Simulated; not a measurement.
Ir (Fm-3m), stationary points along a deformation path

Computed with an electronic-structure code, DFT PBE, scalar-relativistic, plane waves, PAW. The runs took a 420 eV cutoff, a Γ-centred 24×24×24 mesh and Gaussian smearing (0.15 eV). Spin–orbit coupling is left out, which can shift energies with elements as heavy as these. No spin polarisation. Energies are free energies at this smearing, counted from the undisturbed cell; pressure is positive in compression.

The starting cell (as given, not relaxed at this level; it stands at 9.1 GPa):

```
Ir
1.0
     0.00000    1.91970    1.91970
     1.91970    0.00000    1.91970
     1.91970    1.91970    0.00000
Ir
1
Direct
  0.00000 0.00000 0.00000
```

At fixed volume and fractional coordinates, lengths along (0.000, 0.000, 1.000) are scaled against those across it; ρ is that ratio over its starting value. V = 14.149 Å³/atom. Δσ is the stress along the axis less the mean stress across it (compression positive).

| ρ | ΔE (meV/atom) | Δσ (GPa) | space group |
| --- | --- | --- | --- |
| 0.707 | 684.5 | -0.12 | Im-3m |
| 0.780 | 514.9 | 48.70 | I4/mmm |
| 0.850 | 258.0 | 47.81 | I4/mmm |
| 1.000 | 0.0 | 0.00 | Fm-3m |
| 1.200 | 367.8 | -63.70 | I4/mmm |
| 1.414 | 1171.1 | -102.89 | I4/mmm |

**Question.** How does the stress give the slope of the energy, and where is the energy stationary?

**Answer.** Along the path d ln(length) is 2/3 d ln ρ on the axis and −1/3 d ln ρ across it, so dE/d ln ρ = −(2/3) V Δσ: the energy falls with ρ where Δσ is positive. Δσ vanishes or changes sign at ρ = 0.707 (Im-3m, an end of the scan), at 684.5 meV/atom; at ρ = 1.000 (Fm-3m), a minimum at 0.0 meV/atom. Pairs of stationary points between two samples would go unseen, and could change a minimum read from distant neighbours into a maximum. At ρ = 0.707, 1.000 the cell is cubic, where symmetry alone makes the stress isotropic and the slope zero.

In a metal these slopes depend on the k mesh and the smearing.

Run times: 6 of the runs behind this (PBE single point) took 7.4 to 24 s of wall time each (median 15 s), on one thread of Intel Xeon Platinum 8259CL (Skylake/Cascade Lake). Launch command: `dft run input.yaml --threads 1 --pin off --max-ram 2560MiB --backend cpu --events-out ev --progress --plain --runs-dir out`. The hosts were shared with other jobs. The program was a development build.
